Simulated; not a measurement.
Input file:

```yaml
crystal:
  lattice:
    - [2.6728587958, 0.0, 0.0]
    - [0.0, 2.6728587958, 0.0]
    - [0.0, 0.0, 24.6699897391]
  atoms:
    - { symbol: Rh, position: [0.5, 0.5, 0.3445481774] }
    - { symbol: Rh, position: [0.0, 0.0, 0.4211593394] }
    - { symbol: Rh, position: [0.5, 0.5, 0.4979727067] }
    - { symbol: Rh, position: [0.0, 0.0, 0.5715952313] }
    - { symbol: "N", position: [0.5, 0.5, 0.6341926887] }
basis:
  ecutwfc: 420
kpoints:
  mp_grid: { grid: [11, 11, 1] }
hamiltonian:
  xc: pbesol
scf:
  occupations: { method: gaussian, width: 0.1 }
output:
  forces: true
  stress: true
  eigenvalues: true
  write_density: true
  write_potential: true
  elf: true
  volumetric_format: npy
efield:
  axis: 3
  dipole_correction: true
  ramp_width: 0.04
```

Command:
```bash
dft run input.yaml --threads 2 --pin off --max-ram 5120MiB --backend cpu --events-out ev --progress --plain --runs-dir out
```

Method: DFT PBEsol, scalar-relativistic, plane waves, PAW.

From the run's log, abridged (iterations and final results):

```
SCF iter   1: F=—  HF=-25728.399419 eV  |F-HF|=—  |Δ(HF+E_count)|=         —  Δρ=8.72e-3  dr2=5.82e-1  ethr=1.77e-3  p=-0.076 e·Å  D=-7.79e-2 V/Å  ΔV_dip=1.92 eV  dr2_dipole=1.42e-1  V_vac-E_F(+/−)=6.78/4.86 eV  ⟨swp⟩=8.9  Hψ=4434  notcnv=0
efield: sawtooth ramp at fractional position 0.9694 (placed from the atoms, in the widest stretch of the axis that holds none; the zero of the levels goes with the place), width 0.0400; the density the first Hamiltonian is built on has a dipole p = -0.076 e·Å; the dipole correction subtracts the counter field D = -7.79e-2 V/Å, which shifts the + side's vacuum level by +1.92 eV against the − side's; the planar-averaged density in the ramp window peaks in size at 2.2e-5 e/Å³
SCF iter   2: F=—  HF=-25728.388405 eV  |F-HF|=—  |Δ(HF+E_count)|=   1.10e-2  Δρ=7.85e-3  dr2=1.87e-1  ethr=7.97e-4  p=-0.071 e·Å  D=-7.28e-2 V/Å  ΔV_dip=1.80 eV  dr2_dipole=3.64e-2  V_vac-E_F(+/−)=7.03/5.24 eV  ⟨swp⟩=2.2  Hψ=1576  notcnv=0  defer=22
SCF iter   3: F=—  HF=-25728.372121 eV  |F-HF|=—  |Δ(HF+E_count)|=   1.63e-2  Δρ=1.41e-3  dr2=7.80e-3  ethr=2.56e-4  p=-0.074 e·Å  D=-7.61e-2 V/Å  ΔV_dip=1.88 eV  dr2_dipole=4.34e-4  V_vac-E_F(+/−)=7.02/5.14 eV  ⟨swp⟩=2.1  Hψ=1421  notcnv=0  defer=22
SCF iter   4: F=—  HF=-25728.371491 eV  |F-HF|=—  |Δ(HF+E_count)|=   6.31e-4  Δρ=3.40e-4  dr2=4.59e-4  ethr=1.07e-5  p=-0.073 e·Å  D=-7.50e-2 V/Å  ΔV_dip=1.85 eV  dr2_dipole=1.77e-5  V_vac-E_F(+/−)=7.02/5.17 eV  ⟨swp⟩=2.7  Hψ=1405  notcnv=0  defer=22
SCF iter   5: F=—  HF=-25728.371592 eV  |F-HF|=—  |Δ(HF+E_count)|=   1.01e-4  Δρ=1.35e-4  dr2=7.81e-5  ethr=6.28e-7  p=-0.073 e·Å  D=-7.49e-2 V/Å  ΔV_dip=1.85 eV  dr2_dipole=6.14e-6  V_vac-E_F(+/−)=7.03/5.18 eV  ⟨swp⟩=2.1  Hψ=1245  notcnv=0  defer=22
SCF iter   6: F=—  HF=-25728.371482 eV  |F-HF|=—  |Δ(HF+E_count)|=   1.10e-4  Δρ=6.08e-5  dr2=5.52e-6  ethr=1.07e-7  p=-0.073 e·Å  D=-7.48e-2 V/Å  ΔV_dip=1.84 eV  dr2_dipole=2.99e-8  V_vac-E_F(+/−)=7.03/5.19 eV  ⟨swp⟩=2.6  Hψ=1631  notcnv=0  defer=22
SCF iter   7: F=—  HF=-25728.371482 eV  |F-HF|=—  |Δ(HF+E_count)|=   2.47e-7  Δρ=2.25e-5  dr2=2.71e-6  ethr=7.56e-9  p=-0.073 e·Å  D=-7.48e-2 V/Å  ΔV_dip=1.84 eV  dr2_dipole=5.28e-7  V_vac-E_F(+/−)=7.03/5.19 eV  ⟨swp⟩=3.3  Hψ=1929  notcnv=0  defer=22
SCF iter   8: F=—  HF=-25728.371483 eV  |F-HF|=—  |Δ(HF+E_count)|=   9.09e-7  Δρ=5.60e-6  dr2=2.70e-7  ethr=3.71e-9  p=-0.073 e·Å  D=-7.47e-2 V/Å  ΔV_dip=1.84 eV  dr2_dipole=7.52e-8  V_vac-E_F(+/−)=7.03/5.19 eV  ⟨swp⟩=1.3  Hψ=978  notcnv=0  defer=22
SCF iter   9: F=-25728.371483 eV  HF=-25728.371483 eV  |F-HF|=3.05e-8  |Δ(HF+E_count)|=   1.74e-7  Δρ=2.17e-6  dr2=8.84e-9  ethr=1.37e-10  p=-0.073 e·Å  D=-7.47e-2 V/Å  ΔV_dip=1.84 eV  dr2_dipole=4.01e-10  V_vac-E_F(+/−)=7.03/5.19 eV  ⟨swp⟩=17.7  Hψ=7956  notcnv=0
SCF 1 converged in 9 iterations: F = -25728.371483 eV  dr2 = 8.84e-9
WARN: The output density's exchange-correlation potential varies sharply where the density is thin. Do not read a vacuum level from v_tot or v_xc, or from such a field of the output density. On a cell that repeats whose density bears no net charge and no dipole along the vacuum's axis use v_es (v_loc + v_h of the components); under efield.dipole_correction with no amplitude use v_es + v_field, which holds any external_charges[].barrier, or the levels of the report's work_function block, which leave it out; under a non-zero efield.amplitude the vacuum is tilted and has no level; on a cell that repeats and bears such a dipole with no correction it is tilted too, and efield.dipole_correction wi ...
SCF converged after 9 iterations
Free energy (F): -25728.371483 eV
Harris-Foulkes:  -25728.371483 eV  (|F-HF|=3.05e-8)
Internal energy: -25728.343947 eV  (E = F + TS)
E sigma→0 (E₀):  -25728.357715 eV
Entropy (-TS):   -0.027537 eV (-5.507 meV/atom)
Fermi energy:    3.333805 eV
Dipole field:    D = -0.074760 V/Å  (p = -0.072816 e·Å, saw-weighted, corrected)
Work function:   Φ+ = 7.0316 eV   Φ− = 5.1872 eV
Levels:          The Fermi level and band energies are counted from a zero that moves with the ramp; work functions are not
--- Per-component energies (eV) ---
  E_band       = -1648.938525
  E_kinetic    = 2406.573221
  E_local      = -132537.250700  (includes V_loc(G=0)·N_el)
  E_nonlocal   = 1474.495773
  E_hartree    = 64646.508855
  E_xc         = -935.428445
  E_vxc        = -1179.068811  (∫ρ·V_xc dr)
  E_paw        = -14216.265058  (= ΣΔE_a)
  E_vpaw       = -1104.229103  (= ΣTr[D̂ρ^β])
  E_aug_tail   = 0.003256  (compensation charges beyond the density's cutoff)
  E_efield     = 0.002722  (sawtooth field / dipole correction)
  E_vefield    = -2.490669  (∫n·V_field dr)
  E_ewald      = 53431.883532
  E_core_change = 1.132898  (= ΣΔE_core)
  E_smearing   = -0.027537  (= −TS)
--- Forces (eV/Å), atoms counted from 1 ---
  atom   1  Rh     0.00000000     0.00000000     0.73369747
  atom   2  Rh     0.00000000     0.00000000    -0.69948694
  atom   3  Rh     0.00000000     0.00000000    -0.88076279
  atom   4  Rh     0.00000000     0.00000000     4.72391497
  atom   5  N      0.00000000     0.00000000    -3.87742546
--- Stress (GPa, compression-positive) ---
       -4.325313       0.000000       0.000000
        0.000000      -4.325313       0.000000
        0.000000       0.000000      -5.364950
  P = ⅓ Tr σ = -4.6719 GPa (-46.719 kbar)
--- Band table (eV; the first three rows and the last of 21) ---
  k-point 0: bands = ["-75.7434", "-75.5443", "-75.4649", "-74.8362", "-43.7798", "-43.5103", "-43.4719", "-43.4719", "-43.2426", "-43.2426", "-43.2182", "-43.1104", "-43.1104", "-42.6169", "-42.5730", "-42.5730", "-10.8526", "-4.1959", "-3.0222", "-2.6955", "-2.6908", "-2.0029", "-1.8604", "-0.7836", "-0.0528", "0.3037", "0.3037", "1.2465", "1.2465", "1.5271", "1.7017", "2.1760", "2.3102", "2.5275", "2.5275", "2.8495", "3.0065", "3.4832", "3.7563", "3.7563", "3.9284", "4.8222", "4.8222", "5.2773"]
  k-point 1: bands = ["-75.7392", "-75.5401", "-75.4633", "-74.8331", "-43.7717", "-43.5427", "-43.4812", "-43.4666", "-43.2868", "-43.2384", "-43.2053", "-43.1388", "-43.1109", "-42.6152", "-42.6032", "-42.5709", "-10.7687", "-3.9979", "-2.8730", "-2.5430", "-2.5381", "-1.8761", "-1.7048", "-0.7049", "-0.0048", "0.2546", "0.3567", "0.8222", "1.1775", "1.5001", "1.9876", "2.0040", "2.1000", "2.1870", "2.3603", "3.0799", "3.0860", "3.1232", "3.6897", "3.7701", "3.9696", "4.5146", "4.8371", "6.1707"]
  k-point 2: bands = ["-75.7277", "-75.5285", "-75.4595", "-74.8249", "-43.7588", "-43.6242", "-43.5128", "-43.4520", "-43.3640", "-43.2311", "-43.2264", "-43.1833", "-43.1128", "-42.6888", "-42.6060", "-42.5652", "-10.5347", "-3.4871", "-2.5781", "-2.3099", "-2.0204", "-1.6943", "-1.1373", "-0.3288", "-0.1076", "0.3890", "0.4759", "0.4812", "0.8371", "0.9701", "1.6473", "1.7850", "2.0078", "2.1437", "2.2967", "2.7215", "2.7244", "3.1347", "3.5302", "3.6287", "4.0467", "4.8485", "5.0328", "7.4828"]
  k-point 20: bands = ["-75.6507", "-75.4445", "-75.4147", "-74.7586", "-43.8743", "-43.8741", "-43.6336", "-43.6245", "-43.4883", "-43.4265", "-43.4241", "-43.3845", "-43.3394", "-42.9221", "-42.9215", "-42.5795", "-8.7085", "-2.8042", "-2.7275", "-2.5624", "-2.5081", "-1.9139", "-1.4717", "-1.4467", "-1.3663", "-0.0208", "0.0020", "1.7194", "1.8197", "2.3185", "2.5396", "3.3338", "3.3517", "3.7956", "3.8474", "3.9762", "4.1674", "4.2440", "4.3480", "4.7112", "7.7487", "8.6114", "10.4121", "11.3356"]
```

Self-consistency was reached.

The run took 13 s on 2 threads of Arm Neoverse V1, with other jobs on the host, peak memory 0.45 GiB.

Spin polarisation was left out, and a magnetic state may lie lower.